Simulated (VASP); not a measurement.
Here is a VASP 6.6.1 calculation.

The input INCAR:

```
SYSTEM = GaP
PREC = Accurate
ENCUT = 520
EDIFF = 1E-6
ISMEAR = 0
SIGMA = 0.02
LREAL = .FALSE.
LASPH = .TRUE.
NELM = 100
ALGO = Fast
ISIF = 2
LWAVE = .FALSE.
LCHARG = .FALSE.
NBANDS = 26
```

Contents of KPOINTS:

```
Automatic mesh
0
G
  9 9 4
  0 0 0
```

File POSCAR:

```
GaP
1.0
    3.8417188846      0.0000000000      0.0000000000
   -1.9208594423      3.3270261483      0.0000000000
    0.0000000000      0.0000000000      6.3329327300
Ga P
2 2
Direct
    0.6666666667      0.3333333333      0.4999874169
    0.3333333333      0.6666666667     -0.0000125831
    0.6666666667      0.3333333333      0.8740125831
    0.3333333333      0.6666666667      0.3740125831
```

Potentials or basis: VASP PAW LDA potentials, release 64 (Ga_d, P).

Run with:

```bash
$ cat potpaw_LDA.64/Ga_d/POTCAR potpaw_LDA.64/P/POTCAR > POTCAR
$ mpirun -np 1 vasp_std > vasp.out
```

Problem. Estimate the band gap on the k mesh.

Solution. 1.21 eV, direct.

Problem. Estimate the pressure.

Solution. -2.5 GPa.

Caveat: an odd mesh through Γ misses points on the zone boundary, where band edges often lie.

Run time: the LDA single point behind this (4 atoms in its input) took 68 s of wall time on one MPI rank of Intel Xeon Platinum 8375C (Ice Lake). The host was shared with other jobs.
